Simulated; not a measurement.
# YAl2Si2 (P-3m1): the equilibrium volume

At what volume is YAl2Si2 (P-3m1) free of pressure?

Method: DFT PBE, scalar-relativistic, plane waves, PAW.

### 1 The structure to begin with

The structure is trigonal, space group P-3m1 (No. 164). Conventional cell: a = 4.161 Å, b = 4.161 Å, c = 6.956 Å, α = 90.00°, β = 90.00°, γ = 120.00°. Y (site symmetry -3m) is surrounded by 6 Si at 3.03 Å. Around Al (site symmetry 3m) lie 4 Si at 2.50 to 2.56 Å. Si (site symmetry 3m) is surrounded by 4 Al at 2.50 to 2.56 Å and 3 Y at 3.03 Å.

As a file:

```
CELL_PARAMETERS angstrom
4.16066 0.00000 0.00000
-2.08033 3.60324 0.00000
0.00000 0.00000 6.95615
ATOMIC_POSITIONS crystal
Y 0.00000 0.00000 0.00000
Al 0.33333 0.66667 0.63378
Al 0.66667 0.33333 0.36622
Si 0.33333 0.66667 0.26512
Si 0.66667 0.33333 0.73488
```

### 2 The first run (PBE, 6×6×4 mesh)

File input.yaml:

```yaml
crystal:
  lattice:
    - [4.1606598186, -2.9e-09, 0.0]
    - [-2.0803299068, 3.6032371008, 0.0]
    - [0.0, 0.0, 6.9561539054]
  atoms:
    - { symbol: "Y", position: [0.0, 0.0, 0.0] }
    - { symbol: Al, position: [0.3333333333, 0.6666666667, 0.633778426] }
    - { symbol: Al, position: [0.6666666667, 0.3333333333, 0.366221574] }
    - { symbol: Si, position: [0.3333333333, 0.6666666667, 0.2651152537] }
    - { symbol: Si, position: [0.6666666667, 0.3333333333, 0.7348847463] }
basis:
  ecutwfc: 420
kpoints:
  mp_grid: { grid: [6, 6, 4] }
hamiltonian:
  xc: pbe
scf:
  occupations: { method: gaussian, width: 0.1 }
output:
  forces: true
  stress: true
  eigenvalues: true
```

On the command line:

```sh
dft run input.yaml --threads 8 --pin off --max-ram 14336MiB --backend cpu --events-out ev --progress --plain --runs-dir out
```

Log (excerpt; [...] marks lines left out):

```text
Warning: RAYON_NUM_THREADS=8 ignored (pool sized by the plan → 8); use --threads N
[...]
Pseudopotentials: kind: paw
Pseudopotential: Y, paw, valence charge 11, recommended cutoff 420 eV (normal), Y.paw
Pseudopotential: Al, paw, valence charge 3, recommended cutoff 420 eV (normal), Al.paw
Pseudopotential: Si, paw, valence charge 4, recommended cutoff 420 eV (normal), Si.paw
Functional definition: PBE
[...]
Crystal: 5 atoms, lattice volume = 104.286 Å³
Basis set: ecut = 420 eV, 2021 PW (Γ), exchange–correlation on 60×60×96 points (8 copies of the dense FFT grid, shifted against one another)
Bands: 18, of which v1, the nominal top of the filled ones, is band 13 counted from 1 (12 counted from 0)
Symmetry: 12 space group operations
Space group: P-3m1 (ITA 164), of the structure as read, at distance tolerance 4.7e-5 Å
k-points: 24 of 144
[...]
SCF iter   1: F=—  HF=-6197.119510 eV  |F-HF|=—  |Δ(HF+E_count)|=         —  Δρ=1.80e-3  dr2=8.35e-3  ethr=1.77e-3  ⟨swp⟩=5.8  Hψ=2358  notcnv=0
[...]
SCF iter   6: F=-6197.118046 eV  HF=-6197.118046 eV  |F-HF|=9.54e-9  |Δ(HF+E_count)|=   2.17e-9  Δρ=2.41e-6  dr2=1.96e-8  ethr=4.00e-10  ⟨swp⟩=7.5  Hψ=2013  notcnv=0
[...]
SCF converged after 6 iterations
Free energy (F): -6197.118046 eV
[...]
E sigma→0 (E₀):  -6197.113160 eV
Entropy (-TS):   -0.009771 eV (-1.954 meV/atom)
Fermi energy:    8.314587 eV
[...]
--- Forces (eV/Å), atoms counted from 1 ---
  atom   1  Y      0.00000000    -0.00000000    -0.00000000
  atom   2  Al    -0.00000000     0.00000000     0.16622569
  atom   3  Al     0.00000000    -0.00000000    -0.16622569
  atom   4  Si     0.00000000     0.00000000    -0.23998798
  atom   5  Si    -0.00000000    -0.00000000     0.23998798
[...]
--- Stress (GPa, compression-positive) ---
       -0.683224       0.000000      -0.000000
        0.000000      -0.683224       0.000000
        0.000000       0.000000      -4.743344
  P = ⅓ Tr σ = -2.0366 GPa (-20.366 kbar)
--- Band table (eV; the first three rows and the last of 24) ---
  k-point 0: bands = ["-34.9624", "-14.9852", "-14.9126", "-14.9126", "-2.7859", "-0.5028", "2.4868", "6.0863", "6.0863", "7.7403", "7.9348", "7.9348", "8.4096", "8.6971", "8.9631", "8.9631", "9.6103", "9.6103"]
[...]
```

It took 0.42 s on 8 threads of Intel Xeon 6975P-C (Granite Rapids), shared host; peak memory 0.5 GiB.

In short: volume 20.857 Å³/atom, pressure -2.04 GPa, a metal on this mesh.

### 3 Relaxing cell and atoms

Changes to input.yaml since step 2:

```diff
@@ -14,3 +14,3 @@
 kpoints:
-  mp_grid: { grid: [6, 6, 4] }
+  mp_grid: { grid: [9, 9, 6] }
 hamiltonian:
@@ -18,3 +18,3 @@
 scf:
-  occupations: { method: gaussian, width: 0.1 }
+  occupations: { method: gaussian, width: 0.05 }
 output:
@@ -23 +23,6 @@
   eigenvalues: true
+relax:
+  adjacent_minimum: "off"
+  f_tol: 0.01
+  max_steps: 50
+  cell: { stress_tol: 0.1 }
```

On the command line:

```sh
dft run input.yaml --threads 8 --pin off --max-ram 14336MiB --backend cpu --events-out ev --progress --plain --runs-dir out
```

Log:

```text
Warning: RAYON_NUM_THREADS=8 ignored (pool sized by the plan → 8); use --threads N
Engine: dft, x86_64-unknown-linux-gnu
[... 5 set-up lines as earlier in the session ...]
  parameter kappa = 0.804
  parameter beta = 0.06672455060314922
  exchange = pbe_x(kappa = kappa, mu = beta*pi^2/3)
  correlation = pbe_c(beta = beta)
Crystal: 5 atoms, lattice volume = 104.286 Å³
Basis set: ecut = 420 eV, 2021 PW (Γ), exchange–correlation on 60×60×96 points (8 copies of the dense FFT grid, shifted against one another)
Bands: 18, of which v1, the nominal top of the filled ones, is band 13 counted from 1 (12 counted from 0)
[... 2 set-up lines as earlier in the session ...]
k-points: 62 of 486
Non-local potential: Y, projectors of the file, l = 0: 3, l = 1: 2, l = 2: 2, l = 3: 1
Non-local potential: Al, projectors of the file, l = 0: 2, l = 1: 2, l = 2: 1
Non-local potential: Si, projectors of the file, l = 0: 2, l = 1: 2, l = 2: 2
PAW form: soft (Blöchl's): semilocal exchange-correlation on the pseudo side does not see the compensation charge
PAW one-centre angular grid: Y, 590 points (default); XC on 64 Gauss nodes
PAW one-centre angular grid: Al, 110 points (default); XC on 64 Gauss nodes
PAW one-centre angular grid: Si, 110 points (default); XC on 64 Gauss nodes
Initial density: superposition of atomic densities (neutral atoms: chi_scale 0, normalization atom), corrected by the library's trained network
Initial wavefunctions: pseudopotential atomic-orbital guess
Functional: x = pbe(κ = 0.804, μ = 0.2195149727645171), c = pbe(β = 0.06672455060314922)
SCF iter   1: F=—  HF=-6197.102969 eV  |F-HF|=—  |Δ(HF+E_count)|=         —  Δρ=1.68e-3  dr2=9.04e-3  ethr=1.77e-3  ⟨swp⟩=6.1  Hψ=6448  notcnv=0
preconditioner: auto → Resta (q_TF=auto, 2.150 Å⁻¹)  ε∞=6.5  [insulator: Δε(μ)=0.090 eV  Ē_g=6.377 eV  σ=0.050 eV  W_gap=0.76  n_scr=22 (ndim 8)  ℏωp=15.0 eV  f_vac=0.000  D(μ)=1.16/eV (n_scr^D=2)  ε∞_Penn≈6.5]
SCF iter   2: F=—  HF=-6197.101843 eV  |F-HF|=—  |Δ(HF+E_count)|=   1.13e-3  Δρ=8.81e-4  dr2=7.81e-4  ethr=3.61e-5  ⟨swp⟩=1.4  Hψ=1701  notcnv=0
SCF iter   3: F=—  HF=-6197.101894 eV  |F-HF|=—  |Δ(HF+E_count)|=   5.14e-5  Δρ=3.68e-4  dr2=1.51e-4  ethr=3.12e-6  ⟨swp⟩=1.4  Hψ=1238  notcnv=0
SCF iter   4: F=—  HF=-6197.101910 eV  |F-HF|=—  |Δ(HF+E_count)|=   1.58e-5  Δρ=4.12e-5  dr2=2.09e-6  ethr=6.04e-7  ⟨swp⟩=2.3  Hψ=1575  notcnv=0
SCF iter   5: F=—  HF=-6197.101885 eV  |F-HF|=—  |Δ(HF+E_count)|=   2.50e-5  Δρ=8.85e-6  dr2=1.06e-7  ethr=8.36e-9  ⟨swp⟩=2.0  Hψ=1570  notcnv=0
SCF iter   6: F=-6197.101885 eV  HF=-6197.101885 eV  |F-HF|=1.42e-9  |Δ(HF+E_count)|=   5.03e-8  Δρ=1.65e-6  dr2=2.62e-9  ethr=4.00e-10  ⟨swp⟩=8.0  Hψ=5053  notcnv=0
SCF 1 converged in 6 iterations: F = -6197.101885 eV  dr2 = 2.62e-9
relax step   1: F+E_penalty+E_count = -6197.10188483 eV  Δ(F+E_penalty+E_count) = +0.000e0 eV  max|allowed force component| = 1.984e-1 eV/Å  Δτ_max = 0.0000 Å  P = -2.286 GPa  Ω = 104.286 Å³  (6 SCF iters, dr2 threshold 1.00e-7 eV, accepted)
Crystal: 5 atoms, lattice volume = 99.557 Å³
Basis set: ecut = 420 eV, 1925 PW (Γ), exchange–correlation on 60×60×96 points (8 copies of the dense FFT grid, shifted against one another)
Initial density: handed on by an earlier stage of this run
Initial wavefunctions: those handed on with the density
iter 1 solved again at ethr=4.60e-4 eV; its pass at ethr=3.10e-3 eV (dr2=1.15e-1 eV) is discarded
SCF iter   1: F=—  HF=-6197.218551 eV  |F-HF|=—  |Δ(HF+E_count)|=         —  Δρ=4.69e-3  dr2=1.15e-1  ethr=4.60e-4  ⟨swp⟩=1.0  Hψ=7767  notcnv=0
preconditioner: auto → Kerker (q_TF=auto, 2.167 Å⁻¹)  [metal: Δε(μ)=0.030 eV  Ē_g=6.501 eV  σ=0.050 eV  W_gap=0.33  n_scr=22 (ndim 8)  ℏωp=15.3 eV  f_vac=0.000  D(μ)=1.76/eV (n_scr^D=8)]
SCF iter   2: F=—  HF=-6197.204447 eV  |F-HF|=—  |Δ(HF+E_count)|=   1.41e-2  Δρ=2.60e-3  dr2=3.40e-2  ethr=4.60e-4  ⟨swp⟩=1.0  Hψ=1118  notcnv=0
SCF iter   3: F=—  HF=-6197.198508 eV  |F-HF|=—  |Δ(HF+E_count)|=   5.94e-3  Δρ=3.99e-4  dr2=4.10e-4  ethr=1.36e-4  ⟨swp⟩=2.1  Hψ=1712  notcnv=0  defer=1
SCF iter   4: F=—  HF=-6197.198503 eV  |F-HF|=—  |Δ(HF+E_count)|=   4.73e-6  Δρ=1.10e-4  dr2=2.32e-5  ethr=1.64e-6  ⟨swp⟩=2.5  Hψ=1608  notcnv=0  defer=1
SCF iter   5: F=—  HF=-6197.198506 eV  |F-HF|=—  |Δ(HF+E_count)|=   2.60e-6  Δρ=3.20e-5  dr2=2.97e-6  ethr=9.26e-8  ⟨swp⟩=2.2  Hψ=1594  notcnv=0  defer=1
SCF iter   6: F=-6197.198507 eV  HF=-6197.198507 eV  |F-HF|=3.78e-8  |Δ(HF+E_count)|=   7.68e-7  Δρ=7.35e-6  dr2=8.97e-8  ethr=2.00e-9  ⟨swp⟩=6.4  Hψ=5125  notcnv=0
SCF 2 converged in 6 iterations: F = -6197.198507 eV  dr2 = 8.97e-8
relax step   2: F+E_penalty+E_count = -6197.19850682 eV  Δ(F+E_penalty+E_count) = -9.662e-2 eV  max|allowed force component| = 2.543e-1 eV/Å  Δτ_max = 0.0678 Å  P = +0.734 GPa  Ω = 99.557 Å³  energy of the carried Pulay correction = +7.401e-4 eV  (6 SCF iters, dr2 threshold 5.00e-7 eV, accepted)
Crystal: 5 atoms, lattice volume = 100.450 Å³
iter 1 solved again at ethr=4.29e-5 eV; its pass at ethr=3.10e-3 eV (dr2=1.07e-2 eV) is discarded
SCF iter   1: F=—  HF=-6197.214310 eV  |F-HF|=—  |Δ(HF+E_count)|=         —  Δρ=1.45e-3  dr2=1.12e-2  ethr=4.29e-5  ⟨swp⟩=1.7  Hψ=6806  notcnv=0
preconditioner: auto → Kerker (q_TF=auto, 2.164 Å⁻¹)  [metal: Δε(μ)=0.010 eV  Ē_g=6.535 eV  σ=0.050 eV  W_gap=0.11  n_scr=22 (ndim 8)  ℏωp=15.3 eV  f_vac=0.000  D(μ)=1.55/eV (n_scr^D=2)]
SCF iter   2: F=—  HF=-6197.212924 eV  |F-HF|=—  |Δ(HF+E_count)|=   1.39e-3  Δρ=8.40e-4  dr2=3.53e-3  ethr=4.29e-5  ⟨swp⟩=1.0  Hψ=1117  notcnv=0
SCF iter   3: F=—  HF=-6197.212260 eV  |F-HF|=—  |Δ(HF+E_count)|=   6.63e-4  Δρ=1.18e-4  dr2=3.20e-5  ethr=1.41e-5  ⟨swp⟩=2.0  Hψ=1386  notcnv=0
SCF iter   4: F=—  HF=-6197.212305 eV  |F-HF|=—  |Δ(HF+E_count)|=   4.46e-5  Δρ=3.63e-5  dr2=3.22e-6  ethr=1.28e-7  ⟨swp⟩=2.5  Hψ=1660  notcnv=0
SCF iter   5: F=-6197.212306 eV  HF=-6197.212306 eV  |F-HF|=2.73e-8  |Δ(HF+E_count)|=   5.87e-7  Δρ=1.09e-5  dr2=2.92e-7  ethr=2.00e-9  ⟨swp⟩=6.1  Hψ=5187  notcnv=0
SCF 3 converged in 5 iterations: F = -6197.212306 eV  dr2 = 2.92e-7
relax step   3: F+E_penalty+E_count = -6197.21230557 eV  Δ(F+E_penalty+E_count) = -1.380e-2 eV  max|allowed force component| = 4.802e-2 eV/Å  Δτ_max = 0.0241 Å  P = +0.194 GPa  Ω = 100.450 Å³  energy of the carried Pulay correction = +5.977e-4 eV  (5 SCF iters, dr2 threshold 5.00e-7 eV, accepted)
Crystal: 5 atoms, lattice volume = 100.784 Å³
Basis set: ecut = 420 eV, 1935 PW (Γ), exchange–correlation on 60×60×96 points (8 copies of the dense FFT grid, shifted against one another)
iter 1 solved again at ethr=7.68e-7 eV; its pass at ethr=3.10e-3 eV (dr2=1.92e-4 eV) is discarded
SCF iter   1: F=—  HF=-6197.213384 eV  |F-HF|=—  |Δ(HF+E_count)|=         —  Δρ=4.17e-4  dr2=2.00e-4  ethr=7.68e-7  ⟨swp⟩=2.5  Hψ=7303  notcnv=0
preconditioner: auto → Kerker (q_TF=auto, 2.163 Å⁻¹)  [metal: Δε(μ)=0.003 eV  Ē_g=6.514 eV  σ=0.050 eV  W_gap=0.04  n_scr=22 (ndim 8)  ℏωp=15.3 eV  f_vac=0.000  D(μ)=1.57/eV (n_scr^D=2)]
SCF iter   2: F=—  HF=-6197.213364 eV  |F-HF|=—  |Δ(HF+E_count)|=   1.93e-5  Δρ=2.57e-4  dr2=7.64e-5  ethr=7.68e-7  ⟨swp⟩=1.0  Hψ=1116  notcnv=0
SCF iter   3: F=—  HF=-6197.213398 eV  |F-HF|=—  |Δ(HF+E_count)|=   3.36e-5  Δρ=2.51e-5  dr2=1.14e-6  ethr=3.06e-7  ⟨swp⟩=2.1  Hψ=1606  notcnv=0
SCF iter   4: F=—  HF=-6197.213398 eV  |F-HF|=—  |Δ(HF+E_count)|=   3.22e-7  Δρ=9.48e-6  dr2=1.89e-7  ethr=6.51e-10  ⟨swp⟩=5.2  Hψ=4800  notcnv=0
SCF iter   5: F=-6197.213398 eV  HF=-6197.213398 eV  |F-HF|=1.29e-9  |Δ(HF+E_count)|=   9.04e-8  Δρ=2.40e-6  dr2=1.13e-8  ethr=6.51e-10  ⟨swp⟩=4.0  Hψ=3412  notcnv=0
SCF 4 converged in 5 iterations: F = -6197.213398 eV  dr2 = 1.13e-8
relax step   4: F+E_penalty+E_count = -6197.21339849 eV  Δ(F+E_penalty+E_count) = -1.093e-3 eV  max|allowed force component| = 9.796e-3 eV/Å  Δτ_max = 0.0131 Å  P = -0.045 GPa  Ω = 100.784 Å³  energy of the carried Pulay correction = +5.448e-4 eV  (5 SCF iters, dr2 threshold 1.63e-7 eV, accepted)
Basis set: ecut = 420 eV, 1935 PW (Γ), exchange–correlation on 60×60×90 points (8 copies of the dense FFT grid, shifted against one another)
Initial wavefunctions: pseudopotential atomic-orbital guess (no wavefunctions were taken with the density)
iter 1 solved again at ethr=2.20e-7 eV; its pass at ethr=3.10e-3 eV (dr2=5.50e-5 eV) is discarded
SCF iter   1: F=—  HF=-6197.213201 eV  |F-HF|=—  |Δ(HF+E_count)|=         —  Δρ=2.77e-5  dr2=8.23e-8  ethr=2.20e-7  ⟨swp⟩=3.1  Hψ=9580  notcnv=0
preconditioner: auto → Kerker (q_TF=auto, 2.163 Å⁻¹)  [metal: Δε(μ)=0.003 eV  Ē_g=6.515 eV  σ=0.050 eV  W_gap=0.04  n_scr=22 (ndim 8)  ℏωp=15.3 eV  f_vac=0.000  D(μ)=1.57/eV (n_scr^D=2)]
SCF iter   2: F=—  HF=-6197.213169 eV  |F-HF|=—  |Δ(HF+E_count)|=   3.26e-5  Δρ=1.46e-5  dr2=2.49e-8  ethr=3.29e-10  ⟨swp⟩=2.1  Hψ=1875  notcnv=0
SCF iter   3: F=—  HF=-6197.213169 eV  |F-HF|=—  |Δ(HF+E_count)|=   3.57e-7  Δρ=1.71e-6  dr2=4.32e-9  ethr=9.94e-11  ⟨swp⟩=2.0  Hψ=1647  notcnv=0
SCF iter   4: F=—  HF=-6197.213169 eV  |F-HF|=—  |Δ(HF+E_count)|=   2.65e-9  Δρ=7.77e-7  dr2=1.57e-9  ethr=1.73e-11  ⟨swp⟩=1.5  Hψ=1356  notcnv=0
SCF iter   5: F=-6197.213169 eV  HF=-6197.213169 eV  |F-HF|=1.55e-11  |Δ(HF+E_count)|=  3.16e-10  Δρ=1.58e-7  dr2=4.43e-11  ethr=1.00e-12  ⟨swp⟩=3.5  Hψ=4213  notcnv=0
SCF 5 converged in 5 iterations: F = -6197.213169 eV  dr2 = 4.43e-11
relax step   5: F+E_penalty+E_count = -6197.21316891 eV  Δ(F+E_penalty+E_count) = +2.296e-4 eV  max|allowed force component| = 9.718e-3 eV/Å  Δτ_max = 0.0000 Å  P = -0.050 GPa  Ω = 100.784 Å³  stress off target by 5.51e-2 GPa  SCF on the basis re-selected at this cell (its energy is not comparable with the rows above)  (5 SCF iters)
basis re-selected at this cell: Δ(F+E_penalty+E_count) = +2.296e-4 eV, ΔP = -0.005 GPa vs the last step (what re-selecting the basis moved, of the pressure what is left beyond the Pulay correction that the steps carried, after the strain that the cell walked since its last selection, with what the two solves' SCF thresholds leave and, on support functions, any second-order correction that the steps lacked; it is no measure of the basis error at this ecutwfc). The dense FFT grid was sized anew with the basis: this SCF ran on 30×30×45 points, the steps before it on 30×30×48, so part of this shift can come from that change (see relax.cell in the input reference). This SCF's stress stands 5.51e-2 GPa from its target on what of the cell is left free (relax.cell.stress_tol is 1.00e-1 GPa) and its largest allowed force component is 9.72e-3 eV/Å (relax.f_tol is 1.00e-2 eV/Å): within both
SCF converged after 5 iterations
Free energy (F): -6197.213169 eV
Harris-Foulkes:  -6197.213169 eV  (|F-HF|=1.55e-11)
Internal energy: -6197.211213 eV  (E = F + TS)
E sigma→0 (E₀):  -6197.212191 eV
Entropy (-TS):   -0.001956 eV (-0.391 meV/atom)
Fermi energy:    8.490523 eV
--- Per-component energies (eV) ---
  E_band       = -88.408188
  E_kinetic    = 431.860667
  E_local      = -791.717383  (includes V_loc(G=0)·N_el)
  E_nonlocal   = 122.529911
  E_hartree    = 283.006910
  E_xc         = -363.981102
  E_vxc        = -351.634824  (∫ρ·V_xc dr)
  E_paw        = -4785.681949  (= ΣΔE_a)
  E_vpaw       = -65.460451  (= ΣTr[D̂ρ^β])
  E_aug_tail   = 0.000014  (compensation charges beyond the density's cutoff)
  E_ewald      = -1093.228281
  E_smearing   = -0.001956  (= −TS)
  E_closure    = 0.000000  (closes the sum)
  Σ components = -6197.213169   (vs F -6197.213169, Δ=0.00e0)
--- Forces (eV/Å), atoms counted from 1 ---
  atom   1  Y      0.00000000    -0.00000000     0.00000000
  atom   2  Al     0.00000000    -0.00000000     0.00267133
  atom   3  Al    -0.00000000     0.00000000    -0.00267133
  atom   4  Si     0.00000000    -0.00000000     0.00971780
  atom   5  Si    -0.00000000     0.00000000    -0.00971780
  max |Σ_I F_I| component: 2.31e-17 eV/Å
--- Stress (GPa, compression-positive) ---
       -0.047104      -0.000000       0.000000
       -0.000000      -0.047104      -0.000000
        0.000000      -0.000000      -0.055054
  P = ⅓ Tr σ = -0.0498 GPa (-0.498 kbar)
--- Band table (eV; the first three rows and the last of 62) ---
  k-point 0: bands = ["-34.3849", "-14.4411", "-14.3769", "-14.3769", "-2.5010", "0.0322", "2.8356", "6.0799", "6.0799", "7.8885", "8.1717", "8.1717", "9.0826", "9.0826", "9.1383", "9.2129", "10.0066", "10.0066"]
  k-point 1: bands = ["-34.3849", "-14.4413", "-14.3769", "-14.3769", "-2.4243", "-0.2410", "3.2547", "6.1568", "6.1568", "7.7595", "7.8223", "7.8223", "8.3112", "9.0661", "9.0661", "9.6540", "10.2038", "10.2038"]
  k-point 2: bands = ["-34.3849", "-14.4417", "-14.3769", "-14.3769", "-2.2269", "-0.7377", "4.2070", "6.3849", "6.3849", "6.7280", "7.2610", "7.2610", "8.1856", "8.8824", "8.8824", "9.6866", "10.9331", "10.9331"]
  k-point 61: bands = ["-34.3784", "-14.4561", "-14.4561", "-14.4141", "0.0420", "0.0420", "2.6217", "2.6217", "4.0280", "4.7937", "6.4012", "6.4012", "9.1973", "9.1973", "10.5738", "11.7994", "12.0746", "12.0746"]
--- Relaxed structure (4 steps of the walk, 4 accepted, 1 SCFs on fresh bases) ---
  F+E_penalty+E_count = -6197.21316891 eV   max|allowed force component| = 9.718e-3 eV/Å   (the final SCF, on the basis selected at the relaxed cell)
  cell:  # Å, volume = 100.7838 Å³
    - [4.208458993574953, -2.926615856338966e-9, 5.674662386568976e-34]
    - [-2.104229494252953, 3.64463240068431, 1.092299383399909e-33]
    - [7.589916353727956e-34, 3.0359665414911847e-33, 6.570735620739955]
  atoms:
    - { symbol: Y, position: [-2.1354065562721318e-33, -7.39391574012364e-35, 1.8457804610410295e-35] }
    - { symbol: Al, position: [0.33333333333333326, 0.6666666666666665, 0.644727541483707] }
    - { symbol: Al, position: [0.6666666666666667, 0.33333333333333337, 0.35527245851629274] }
    - { symbol: Si, position: [0.33333333333333326, 0.6666666666666665, 0.2596137615202575] }
    - { symbol: Si, position: [0.6666666666666667, 0.33333333333333337, 0.7403862384797424] }
```

Run time: 3.7 s. Hardware: 8 threads of Intel Xeon 6975P-C (Granite Rapids), shared host; peak memory 0.58 GiB.

Relaxation path:

| step | energy from step 1 (meV/atom) | largest force component (eV/Å) | pressure (GPa) | volume (Å³/atom) |
| --- | --- | --- | --- | --- |
| 1 | 0.0 | 0.198 | -2.29 | 20.857 |
| 2 | -19.3 | 0.254 | 0.73 | 19.911 |
| 3 | -22.1 | 0.048 | 0.19 | 20.090 |
| 4 | -22.3 | 0.010 | -0.04 | 20.157 |
| 5 | -22.3 | 0.010 | -0.05 | 20.157 |

Step 1 is the start. Step 5 repeats the geometry before it on a plane-wave basis chosen anew for the final cell, which leaves the energy as it was. The run keeps the 12 symmetry operations that it found, so it can't reach a distortion that breaks them.

Read off: volume 20.157 Å³/atom, pressure -0.05 GPa, a metal on this mesh.

### 4 The cell, before and after

The cell before and after:

| cell as typed | before | after | change |
| --- | --- | --- | --- |
| a (Å) | 4.161 | 4.208 | +1.1 % |
| b (Å) | 4.161 | 4.208 | +1.1 % |
| c (Å) | 6.956 | 6.571 | -5.5 % |
| volume (Å³/atom) | 20.857 | 20.157 | -3.4 % |
| shortest distance (Å) | 2.503 | 2.510 | +0.3 % |
| space group | P-3m1 | P-3m1 | same |

### 5 Outcome

| quantity | value |
| --- | --- |
| volume | 20.157 Å³/atom |
| pressure | -0.05 GPa |
| conventional cell | a = 4.208 Å, b = 4.208 Å, c = 6.571 Å, α = 90.00°, β = 90.00°, γ = 120.00° |
| gap on the mesh | none (metal) |

Over the 2 runs shown the cell moved from 20.86 to 20.16 Å³/atom, a change of -3.4 %, where the pressure is zero within 0.05 GPa.
